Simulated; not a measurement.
Cu3Pd under changes of volume

One of the cells (12.503 Å³/atom); the others are scaled copies at fixed shape and fractional positions:

```
Pd Cu
1.0
     3.69700    0.00000    0.00000
     0.00000    3.69700    0.00000
     0.00000    0.00000    3.65900
Pd Cu
1 3
Direct
  0.00000 0.00000 0.00000
  0.50000 0.50000 0.00000
  0.50000 0.00000 0.50000
  0.00000 0.50000 0.50000
```

- Program: an electronic-structure code
- Functional: LDA
- Potentials or basis: built-in PAW
- Cutoff: 420 eV (not typed: the program's choice for these potentials)
- k mesh: 7 × 7 × 7
- Occupations: fermi-dirac, width 0.05 eV
- Spin: no spin polarisation

```tsv
volume (Å³/atom)	energy over the lowest point (meV/atom)	pressure (GPa)
11.752	0.00	0.7
12.003	2.12	-3.3
12.253	10.14	-6.8
12.503	23.33	-9.9
12.753	41.07	-12.7
13.003	62.79	-15.1
13.253	?	?
```

**Question.** What does the run at 13.253 Å³/atom give?

**Answer.** Energy over the lowest point 88.00 meV/atom; pressure -17.1 GPa.

Worked out: A Birch-Murnaghan fit of order 3 (a polynomial in V^(-2/3)) to the other rows has its minimum at 11.79 Å³/atom with B0 = V·E''(V) = 198 GPa and B' = 5.1 at fixed shape and positions, which overstates the stiffness. It gives 88.00 meV/atom at 13.253 Å³/atom, against the run's 88.00, and -dE/dV = -17.2 GPa, against -17.1.

Energies are extrapolated to zero smearing.

Caveats: the PAW data sets come from PBE, with cores solved anew for the run's functional, which leaves a small shift of forces and pressure.

Time and hardware: 7 timed runs behind this (LDA single point; inputs of 4 atoms) needed 3.1 to 4.5 s of wall time each (median 3.2 s), on 2 threads of Arm Neoverse V1. Launch command: `dft run input.yaml --threads 2 --pin off --max-ram 5632MiB --backend cpu --events-out ev --progress --plain --runs-dir out`. The hosts were shared, so the times are rough. The program was a development build.
